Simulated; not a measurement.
# GaSb: moving Ga off its site

GaSb, F-43m, a = 6.118 Å (as given, not relaxed at this level: 0.4 GPa). The program: r2SCAN, PAW, 500 eV, Γ-centred 10×10×10 mesh on 2 atoms, Gaussian smearing 0.05 eV; no spin polarisation.

```
CELL_PARAMETERS angstrom
0.00000 3.05900 3.05900
3.05900 0.00000 3.05900
3.05900 3.05900 0.00000
ATOMIC_POSITIONS crystal
Ga 0.00000 0.00000 0.00000
Sb 0.75000 0.75000 0.75000
```

Atom 1 (Ga) moves by x along the unit vector (0.707, 0.707, 0.000), with its periodic images; all else is held. y is the free energy of the cell over the start, F the force along the path summed over the moved atoms. Symmetry makes y even in x.

```
  x (Å) y (meV) F (eV/Å)
-0.1000        ?         ?
-0.0500    10.33      0.41
 0.0000     0.00      0.00
 0.0250     2.58     -0.21
 0.0375     5.81     -0.31
 0.0625    16.15     -0.52
 0.0750    23.26     -0.62
 0.0875    31.67     -0.72
```

Question: Fit y = c2 x² + c4 x⁴ to the energies of the other rows, give the force constant, and predict energy and force of the missing row.

Answer: Least squares on the rows shown. y = 4130.9 x² + 738.95 x⁴. The force constant is 2 c2 = 8.26 eV/Å² (for all images moving together, not for a lone atom). With two atoms in a cubic cell this is the optical mode at Γ without the LO field: ω = 521.5 √(2 c2/μ) = 225 cm⁻¹ for μ = 44.34 u. The force −dy/dx at the missing row is 0.83 eV/Å (computed 0.83). At x = -0.1000 the fit asked for gives 41.38 meV. The run gave 41.37 meV, so the fit is 0.01 meV too high, a small miss on the scale of the series.

Timing: 8 of the runs behind this (r2SCAN single point; inputs of 2 atoms) took 27 to 99 s of wall time each (median 90 s), on one thread of Intel Xeon at 2.5 GHz (Skylake/Cascade Lake). Launch command: `dft run input.yaml --threads 1 --pin off --max-ram 2560MiB --backend cpu --events-out ev --progress --plain --runs-dir out`. The hosts were shared with other jobs. The program was a development build.
